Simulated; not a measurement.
The system is LaAs.

```xyz
2
Lattice="0.0000 3.0755 3.0755 3.0755 0.0000 3.0755 3.0755 3.0755 0.0000" Properties=species:S:1:pos:R:3 pbc="T T T"
La    3.0542    3.1354    3.0965
As    0.0626   -0.0054    0.0401
```

The cell isn't the ideal one: atoms moved at random, drawn with an rms of 0.05 Å.

* Program: an electronic-structure code
* Task: relaxation of cell and atoms
* Functional: PBEsol
* Potentials or basis: all-electron PAW datasets made for the crystal
* k mesh: 8 × 8 × 8
* Occupations: gaussian, width 0.01 eV
* Spin: collinear spin, ferromagnetic start
* Starting moments: [0.5, 0.0] μB

At the start: volume 29.09 Å³/atom.

Question: How do energy, volume and symmetry change on relaxing?

Answer: Over 5 steps the energy falls by 9.7 meV/atom and the volume is 28.56 Å³/atom (-1.8 %); space group Fm-3m (No. 225, to 0.05 Å); moment 0.00 μB per cell.

Step by step:
```
step  energy change (eV)  largest force (eV/Å)  volume (Å³)
   1              0.0000                0.2866        58.18
   2             -0.0154                0.0142        56.14
   3             -0.0194                0.0110        57.16
   4             -0.0194                0.0004        57.11
   5             -0.0194                0.0004        57.11
```

Final structure:
```xyz
2
Lattice="0.0005 3.0567 3.0567 3.0563 0.0009 3.0563 3.0573 3.0573 -0.0001" Properties=species:S:1:pos:R:3 pbc="T T T"
La    3.0775    3.0845    3.0867
As    0.0206    0.0271    0.0304
```

Caveat: the starting moments weren't kept.

Run time: the PBEsol cell relaxation behind this (2 atoms in its input) needed 7.9 min on 2 threads of Arm Neoverse V1, with a peak memory of 2.1 GiB. The command was `dft run input.yaml --threads 2 --pin off --max-ram 6144MiB --backend cpu --events-out ev --progress --plain --runs-dir out`. The host was shared, and the program was a development build.
